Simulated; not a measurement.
**As on a Si site in SiO2, calculated**

Computed with a plane-wave PAW code (scalar-relativistic, PAW set soft_2): PBEsol, collinear spin where a state has unpaired electrons to hold, 420 eV cutoff, k-mesh 2×2×2 shifted by half a step.

The relaxed host crystal (Kohn–Sham gap 5.82 eV over the whole zone):

```
Si O
1.0
    -2.49088    2.49088    3.66771
     2.49088   -2.49088    3.66771
     2.49088    2.49088   -3.66771
Si O
2 4
Direct
  0.00000 0.00000 0.00000
  0.75000 0.25000 0.50000
  0.37500 0.22143 0.34643
  0.97143 0.62500 0.84643
  0.77857 0.12500 0.15357
  0.87500 0.02857 0.65357
```

Supercell of 24 atoms, rows of the matrix [[-1,-1,-2],[1,-1,0],[-1,-1,0]] times the cell vectors; As on a Si site at (0.000, 0.000, 0.000) in fractions of the cell above. Atoms are relaxed at the host's cell; charged cells sit in a uniform background. The cell loses 1 of its 8 Si, so this is a heavily doped crystal.

The defect was relaxed in the charges +1, 0. Distances from the As atom (Å), by shell of the perfect crystal:

| shell | perfect crystal | state A | state B |
| --- | --- | --- | --- |
| 4 O | 1.62 | 1.69 | 1.84 |
| 4 Si | 3.09 | 3.14 | 3.14 |

| state | moment of the cell (μB) | moment on As (μB) | gap of the cell on the mesh (eV) | carriers |
| --- | --- | --- | --- | --- |
| A | 0.00 | 0.00 | 4.73 | none in the bands |
| B | 1.00 | 0.14 | 0.55 | none in the bands |

On this mesh the host's own supercell has a gap of 6.78 eV.

Problem. Which state has which charge?

Solution. A has charge +1; B has charge 0.

Formation energy of the neutral defect: 7.01 eV, taking atoms from and to the elements' standard states (no corrections for gases), so it belongs to those chemical potentials alone.

Charge-transition levels, with point-charge and potential-alignment terms: (+1/0) lies 3.34 eV above the valence band top. Lowest charge for a Fermi level at the valence band top: +1, at mid gap: +1, at the conduction band bottom: 0 (among the charges +1, 0). With the Fermi level at the valence band top the state +1 costs 3.67 eV, and 6.58 eV with the Fermi level at mid gap, which lies 2.91 eV above the valence band top; atoms are taken from and to the elements' standard states.

Caveats: semilocal functionals make gaps too small, which shifts levels too; small supercell, so energies and levels can be off by tenths of an eV; the atoms kept the symmetry of the start, so a distorted state could lie lower; the program doubts the potential alignment, as is usual in cells this small.

Time and hardware: 6 of the runs behind this took 1 to 26 s of wall time each (median 6.7 s), on 8 threads of Arm Neoverse V2. Among them: PBEsol single point (24 atoms), 1 s; PBEsol cell relaxation (6 atoms), 6.7 s; PBEsol relaxation (2 runs, 24 atoms), 6.7 to 12 s each; PBEsol phonon run, 26 s. Launch command: `dft run input.yaml --threads 8 --pin off --max-ram 16384MiB --backend cpu --events-out ev --progress --plain --runs-dir out`. This isn't a like-for-like benchmark. The machines were shared, and the program was a development build.
